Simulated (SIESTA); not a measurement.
# ZrO2 (P2_1/c) in SIESTA: a run that goes wrong, beside a sound one

Two runs on ZrO2: the first has a flaw, the second is sound.

Everything below comes from runs of SIESTA 5.4.2. Logs are shortened: lines on timing, memory, paths and dates and some standing lists are left out, and cuts for length are marked.

**Experimental background.**

From “The Role of Oxygen Vacancies in Phase Transition and the Optical Absorption Properties within Nanocrystalline ZrO2”, 2024, pmc:11173411, for a bulk crystal of ZrO2: band gap 5.83 eV (direct).

How close the calculation comes is told below.

### 1 The crystal as given

The structure is monoclinic, space group P2_1/c (No. 14). The conventional cell has a = 5.149 Å, b = 5.202 Å, c = 5.323 Å, α = 90.00°, β = 99.16°, γ = 90.00°. Zr (site symmetry 1) is surrounded by 7 O at 2.05 to 2.27 Å. O (site symmetry 1) is surrounded by 3 Zr at 2.05 to 2.16 Å. O (site symmetry 1) has 4 Zr at 2.15 to 2.27 Å as nearest neighbours.

### 2 A run with an altered input

The input, run.py:

```python
from ase.io import read
from ase.calculators.siesta import Siesta
from ase.units import Ry, GPa

atoms = read("POSCAR")

fdf = {
    'SCFMustConverge': False,
    'OccupationFunction': 'FD',
    'ElectronicTemperature': '0.05 eV',
    'MaxSCFIterations': '60',
    'SCF.Mixer.Method': 'Pulay',
    'SCF.Mixer.Weight': '0.25',
    'SCF.Mixer.History': '8',
    'SCF.DM.Tolerance': '5.0e-05',
    'SCF.H.Tolerance': '1.0e-03 eV',
    'WriteForces': 'true',
    'Charge.Mulliken': 'end',
    'PAO.Basis': ['Zr.1 5', 'n=4 0 2', '  3.497 0.000', 'n=5 0 2', '  9.041 0.000', 'n=4 1 2', '  4.057 0.000', 'n=5 1 1', '  9.041', 'n=4 2 2', '  7.356 0.000'],
    'Mesh.Cutoff': '800 eV',
}
calc = Siesta(
    label="ZrO2",
    command="siesta < PREFIX.fdf > PREFIX.out",
    pseudo_path="pseudos",
    pseudo_qualifier="",
    xc=('GGA', 'PBE'),
    basis_set="DZP",
    mesh_cutoff=800 * Ry,
    energy_shift=0.003 * Ry,
    kpts=[4, 4, 4],
    spin="non-polarized",
    fdf_arguments=fdf,
)
atoms.calc = calc

print(f"energy = {atoms.get_potential_energy():.6f} eV")
free = atoms.get_potential_energy(force_consistent=True)
print(f"free energy = {free:.6f} eV")
print("forces (eV/A):")
print(atoms.get_forces(apply_constraint=False).round(6))
print("stress (GPa, Voigt order, tension positive):", (atoms.get_stress() / GPa).round(4))
```

The input, POSCAR:

```
ZrO2
1.0
    5.1487000000      0.0000000000      0.0000000000
    0.0000000000      5.2023000000      0.0000000000
   -0.8477618041      0.0000000000      5.2551587544
Zr O
4 8
Direct
    0.2762000000      0.4603000000      0.7090000000
    0.7238000000      0.9603000000      0.7910000000
    0.7238000000      0.5397000000      0.2910000000
    0.2762000000      0.0397000000      0.2090000000
    0.0694000000      0.1685000000      0.8463000000
    0.9306000000      0.6685000000      0.6537000000
    0.9306000000      0.8315000000      0.1537000000
    0.0694000000      0.3315000000      0.3463000000
    0.4490000000      0.7441000000      0.9792000000
    0.5510000000      0.2441000000      0.5208000000
    0.5510000000      0.2559000000      0.0208000000
    0.4490000000      0.7559000000      0.4792000000
```

Potentials or basis: PseudoDojo 0.4 standard (PBE files), DZP (energy shift 0.003 Ry; two zetas on semicore shells).

On the command line:

```
python run.py
```

Standard output:

```text
Job completed
energy = -9130.404069 eV
free energy = -9130.404069 eV
forces (eV/A):
[[ 0.212812 -0.005442  0.249724]
 [-0.212812 -0.005442 -0.249724]
 [-0.212812  0.005442 -0.249724]
 [ 0.212812  0.005442  0.249724]
 [ 3.513298 -1.403601  0.147309]
 [-3.513298 -1.403601 -0.147309]
 [-3.513298  1.403601 -0.147309]
 [ 3.513298  1.403601  0.147309]
 [ 3.864747  3.875542  0.412984]
 [-3.864747  3.875542 -0.412984]
 [-3.864747 -3.875542 -0.412984]
 [ 3.864747 -3.875542  0.412984]]
stress (GPa, Voigt order, tension positive): [ -9.623  -24.002   -8.5358  -0.       0.4117   0.    ]
```

ZrO2.fdf:

```text
SystemName	ZrO2
SystemLabel	ZrO2

Charge.Mulliken	end
ElectronicTemperature	0.05 eV
MaxSCFIterations	60
Mesh.Cutoff	800 eV
OccupationFunction	FD
%block PAO.Basis
Zr.1 5
n=4 0 2
  3.497 0.000
[... 46 lines left out ...]
    3.4799303750069 2.80768131 1.5292511975304 1
    1.2448887229431 0.20653131 1.0983281796696 1
    -0.36014103480983 0.8765875500000001 4.44744085384872 2
    4.237198328659829 3.47773755 3.4352972777512796 2
    4.66107923070983 4.32571245 0.80771790055128 2
    0.06373986724017003 1.72456245 1.81986147664872 2
    1.48163794142528 3.87103143 5.14585145230848 2
    2.3954193524247205 1.26988143 2.73688667929152 2
    2.8193002544747205 1.3312685700000002 0.10930730209152 2
    1.9055188434752799 3.9324185700000003 2.51827207510848 2
%endblock AtomicCoordinatesAndAtomicSpecies
%block DM.InitSpin
%endblock DM.InitSpin

#KPoint grid
%block kgrid_Monkhorst_Pack
     4       0       0  0.0
     0       4       0  0.0
     0       0       4  0.0
%endblock kgrid_Monkhorst_Pack
```

ZrO2.out:

```text
Version         : 5.4.2

[... 6 lines left out ...]
 NOTE: Please see the manual for full details and compatibility measures.

reinit: Reading from standard input
reinit: Dumping input in INPUT_TMP.25204
************************** Dump of input data file ****************************
SystemName	ZrO2
SystemLabel	ZrO2
Charge.Mulliken	end
ElectronicTemperature	0.05 eV
MaxSCFIterations	60
Mesh.Cutoff	800 eV
[... 836 lines left out ...]

Mulliken Atomic Populations:
Atom #   charge [q] valence [e]  Species
     1     1.749077   10.250923  Zr.1
     2     1.749077   10.250923  Zr.1
     3     1.749078   10.250922  Zr.1
     4     1.749078   10.250922  Zr.1
     5    -0.821562    6.821562  O.2
     6    -0.821562    6.821562  O.2
     7    -0.821562    6.821562  O.2
     8    -0.821562    6.821562  O.2
     9    -0.927516    6.927516  O.2
    10    -0.927516    6.927516  O.2
    11    -0.927516    6.927516  O.2
    12    -0.927516    6.927516  O.2
 Total    -0.000000

Job completed
```

Run time: 28 s. Hardware: 1 thread of Intel Xeon 6975P-C (Granite Rapids), shared host; peak memory 0.23 GiB.

The run converged. The fault, put in on purpose: mesh cutoff in eV where Ry was meant (Mesh.Cutoff = 800 eV). The program ran through all the same, so the numbers look like a result but aren't the crystal's properties.

### 3 Single point, PBE

run.py: that of step 2 with these lines changed.

```diff
@@ -10,3 +10,3 @@
     'ElectronicTemperature': '0.05 eV',
-    'MaxSCFIterations': '60',
+    'MaxSCFIterations': '120',
     'SCF.Mixer.Method': 'Pulay',
@@ -19,3 +19,2 @@
     'PAO.Basis': ['Zr.1 5', 'n=4 0 2', '  3.497 0.000', 'n=5 0 2', '  9.041 0.000', 'n=4 1 2', '  4.057 0.000', 'n=5 1 1', '  9.041', 'n=4 2 2', '  7.356 0.000'],
-    'Mesh.Cutoff': '800 eV',
 }
```

POSCAR is that of step 2.

Potentials or basis: PseudoDojo 0.4 standard (PBE files), DZP (energy shift 0.003 Ry; two zetas on semicore shells).

On the command line:

```
python run.py
```

Run time: 3.5 min. Hardware: 1 thread of Intel Xeon 6975P-C (Granite Rapids), shared host; peak memory 0.85 GiB.

The run converged. Its results:

```
Free energy            : -9129.4149 eV
Pressure               : 10.5 GPa
Largest force          : 0.350 eV/Å
Band gap on the k mesh : 3.46 eV, indirect (least direct gap 3.54 eV)
```

Forces on the atoms (eV/Å):
```
Zr   0.248 -0.060  0.239
Zr  -0.248 -0.060 -0.239
Zr  -0.248  0.060 -0.239
Zr   0.248  0.060  0.239
O   -0.058  0.005 -0.137
O    0.058  0.005  0.137
O    0.058 -0.005  0.137
O   -0.058 -0.005 -0.137
O   -0.135 -0.098  0.061
O    0.135 -0.098 -0.061
O    0.135  0.098 -0.061
O   -0.135  0.098  0.061
```

Stress tensor (GPa, compression positive):
```
10.77  0.00  0.07
 0.00 10.94  0.00
 0.07  0.00  9.70
```

Levels at points of the mesh, in eV from the valence-band top:
```
           k point  band 44  band 45  band 46  band 47  band 48  band 49  band 50  band 51  band 52  band 53
(0.00, 0.00, 0.00)    -0.89    -0.60    -0.53    -0.25     0.00     3.84     4.14     4.46     4.71     4.79
(0.50, 0.00, 0.00)    -0.92    -0.75    -0.59    -0.44    -0.08     3.46     4.34     4.41     4.55     4.97
(0.00, 0.50, 0.00)    -1.09    -0.88    -0.88    -0.46    -0.46     4.34     4.34     4.68     4.68     5.06
(0.50, 0.50, 0.00)    -1.39    -0.97    -0.97    -0.59    -0.59     4.13     4.13     4.41     4.41     5.18
(0.00, 0.00, 0.50)    -1.07    -0.82    -0.82    -0.48    -0.48     4.06     4.06     4.31     4.31     5.26
(0.50, 0.00, 0.50)    -1.29    -0.96    -0.96    -0.50    -0.50     3.65     3.65     4.71     4.71     4.92
(0.00, 0.50, 0.50)    -0.93    -0.91    -0.91    -0.69    -0.69     4.15     4.15     4.30     4.30     5.01
(0.50, 0.50, 0.50)    -1.23    -1.06    -1.06    -0.73    -0.73     3.91     3.91     4.44     4.44     4.85
```

Caveat: the basis of atomic orbitals isn't converged, which shifts pressures, moduli and gaps.

### 4 How close it comes

Step 3. Against the measured direct gap of ZrO2, 5.83 eV (direct; quoted in “The Role of Oxygen Vacancies in Phase Transition and the Optical Absorption Properties within Nanocrystalline ZrO2”, 2024, pmc:11173411), the calculated 3.54 eV is off by -2.29 eV. Spin-orbit coupling on Zr is left out. The value is that of PBE in an atomic basis (PseudoDojo 0.4 standard (PBE files), DZP (energy shift 0.003 Ry; two zetas on semicore shells)), whose error adds to the functional's, on a finite k mesh, which can miss the band edges, without temperature or zero-point motion. Semilocal functionals fall short of measured gaps as a rule.
